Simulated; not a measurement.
# RaF2 under changes of volume

One of the cells (21.950 Å³/atom); the others are scaled copies at fixed shape and fractional positions:

```
CELL_PARAMETERS angstrom
0.00000 3.20509 3.20509
3.20509 0.00000 3.20509
3.20509 3.20509 0.00000
ATOMIC_POSITIONS crystal
Ra 0.00000 0.00000 0.00000
F 0.75000 0.75000 0.75000
F 0.25000 0.25000 0.25000
```

```yaml
Program: an electronic-structure code
Functional: PBE
Potentials_or_basis: built-in PAW earlier set
Cutoff: "540 eV (not typed: the program's choice for these potentials)"
k_mesh: 7 × 7 × 7
Occupations: tetrahedron
Spin: spin-orbit coupling, no magnetisation
```

```tsv
volume (Å³/atom)	energy over the lowest point (meV/atom)	pressure (GPa)	gap on the mesh (eV)
20.659	19.91	4.3	5.93
21.089	?	?	?
21.519	3.75	1.8	5.87
21.950	0.49	0.7	5.83
22.380	0.00	-0.3	5.79
22.810	1.98	-1.2	5.75
```

Problem. What does the run at 21.089 Å³/atom give?

Solution. Energy over the lowest point 10.10 meV/atom; pressure 3.0 GPa; gap on the mesh 5.90 eV.

Worked out: A Birch-Murnaghan fit of order 3 (a polynomial in V^(-2/3)) to the other rows has its minimum at 22.24 Å³/atom with B0 = V·E''(V) = 49 GPa and B' = 4.8. It gives 10.10 meV/atom at 21.089 Å³/atom, against the run's 10.10, and -dE/dV = 3.0 GPa, against 3.0. A straight line through the other rows of the gap, of slope -1.82 eV per unit of ln V, gives 5.90 eV, against the run's 5.90.

Energies are extrapolated to zero smearing.

Caveats: odd divisions of the mesh miss points on the zone boundary, where band edges often lie, so the gap on the mesh can be too wide; with tetrahedron occupations forces and stress needn't match the slope of the energy.

A mesh can miss the band edges.

Run times: 6 timed runs behind this (PBE single point with spin-orbit coupling; inputs of 3 atoms) took 6.9 to 9.5 s of wall time each (median 8.7 s), on 2 threads of Arm Neoverse V2. Launch command: `dft run input.yaml --threads 2 --pin off --max-ram 5120MiB --backend cpu --events-out ev --progress --plain --runs-dir out`. The hosts were shared, so the times are rough. The program was a development build.
